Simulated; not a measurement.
Write the native input for the program that does the following.

```
Task                : single point
Functional          : PBEsol
Potentials or basis : built-in PAW
Cutoff              : 420 eV (not typed: the program's choice for these potentials)
k mesh              : 12 × 12 × 12
Occupations         : fermi-dirac, width 0.05 eV
Spin                : no spin polarisation
```

CoO:

```
CELL_PARAMETERS angstrom
-1.50800 1.50800 2.10725
1.50800 -1.50800 2.10725
1.50800 1.50800 -2.10725
ATOMIC_POSITIONS crystal
Co 0.00000 0.00000 0.00000
O 0.50000 0.50000 0.00000
```

One way to write it, as run:

input.yaml

```yaml
crystal:
  lattice:
    - [-1.508, 1.508, 2.1072475377]
    - [1.508, -1.508, 2.1072475377]
    - [1.508, 1.508, -2.1072475377]
  atoms:
    - { symbol: Co, position: [0.0, 0.0, 0.0] }
    - { symbol: O, position: [0.5, 0.5, 0.0] }
hamiltonian:
  xc: pbesol
  pseudopotentials: { kind: paw }
kpoints:
  mp_grid: { grid: [12, 12, 12] }
scf:
  occupations: { method: fermi_dirac, width: 0.05 }
output:
  forces: true
  stress: true
  eigenvalues: true
```

Potentials or basis: built-in PAW.

Command:

```sh
$ dft run input.yaml --threads 2 --pin off --max-ram 5632MiB --backend cpu --events-out ev --progress --plain --runs-dir out
```

Results of the run:

| Item | Value |
| --- | --- |
| Pressure | -27.2 GPa |
| Band gap on the k mesh | none (metal or under the smearing width) |

Caveat: the pressure holds a Pulay correction of +0.7 GPa for the finite cutoff; an odd number of electrons without spin polarisation forces a metal; a magnetic or distorted state may lie lower; the run has no spin polarisation; semilocal functionals often make such compounds metallic where correlation or magnetic order opens a gap, which also shifts bond lengths; the PAW data sets come from PBE, with cores solved anew for the run's functional, which leaves a small shift of forces and pressure.

Wall time 1.2 s on 2 threads of Intel(R) Xeon(R) Platinum 8375C CPU @ 2.90GHz (Ice Lake) (shared host), peak memory 0.4 GiB.
